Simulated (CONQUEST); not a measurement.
## TaRu under changes of volume

One of the cells (15.794 Å³/atom); the others are scaled copies at fixed shape and fractional positions:

```xyz
2
Lattice="3.0530 0.0000 0.0000 0.0000 3.0530 0.0000 0.0000 0.0000 3.3890" Properties=species:S:1:pos:R:3 pbc="T T T"
Ta    1.5265    1.5265    1.6945
Ru    0.0000    0.0000    0.0000
```

```yaml
Program: CONQUEST 1.3
Functional: PBE
Potentials_or_basis: PseudoDojo NC PBE, DZP, grid of 32 × 32 × 32 points
k_mesh: 9 × 9 × 8
Occupations: fermi-dirac, width 0.05 eV
Spin: no spin polarisation
```

```tsv
volume (Å³/atom)	energy over the lowest point (meV/atom)	pressure (GPa)
14.846	92.94	25.4
15.162	50.60	17.8
15.478	?	?
15.794	5.38	5.6
16.110	0.00	0.2
16.426	4.56	-4.6
16.742	18.10	-9.1
```

**Question.** What does the run at 15.478 Å³/atom give?

**Answer.** Energy over the lowest point 22.09 meV/atom; pressure 11.3 GPa.

Worked out: A Birch-Murnaghan fit of order 3 (a polynomial in V^(-2/3)) to the other rows has its minimum at 16.12 Å³/atom with B0 = V·E''(V) = 257 GPa and B' = 4.3 at fixed shape and positions, which overstates the stiffness. It gives 21.86 meV/atom at 15.478 Å³/atom, against the run's 22.09, and -dE/dV = 11.3 GPa, against 11.3.

Energies are extrapolated to zero smearing.

Caveats: the basis of atomic orbitals isn't converged, which shifts pressures, moduli and gaps.

Time and hardware: 7 timed runs behind this (PBE equation of state) needed 68 to 75 s of wall time each (median 73 s), on one thread of AMD EPYC 9R45 (Zen 5). Launch command: `OMP_NUM_THREADS=1 Conquest`. The hosts were shared with other jobs.
